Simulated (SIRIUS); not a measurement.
The system is CsCaF3.

```
CELL_PARAMETERS angstrom
4.52053 0.00000 0.00000
0.00000 4.52053 0.00000
0.00000 0.00000 4.52053
ATOMIC_POSITIONS crystal
Cs 0.00000 0.00000 0.00000
Ca 0.50000 0.50000 0.50000
F 0.50000 0.50000 0.00000
F 0.50000 0.00000 0.50000
F 0.00000 0.50000 0.50000
```

The cell comes from a database or a generator and needn't be the stable form of this composition.

Base run:

* Program: SIRIUS 7.12.0
* Functional: PBEsol
* Potentials or basis: all-electron FP-LAPW
* Cutoff: 273 eV
* Basis: apw+lo standard
* k mesh: 6 × 6 × 6
* Occupations: fermi-dirac, width 0.05 eV
* Spin: no spin polarisation

Its results: band gap on the k mesh 6.98 eV, indirect (least direct gap 7.01 eV).

The run is repeated on the same cell with these changes: functional from PBEsol to LDA. What comes out?

Band gap on the k mesh 6.82 eV, indirect (least direct gap 6.84 eV).

Caveats: spin-orbit coupling is left out, which moves the levels of the heavy elements.

Wall time of the runs with 5 atoms in the input: LDA band structure, 13 min; PBEsol band structure, 13 min. They ran on one thread of Arm Neoverse V2. This isn't a like-for-like benchmark. The hosts were shared with other jobs.
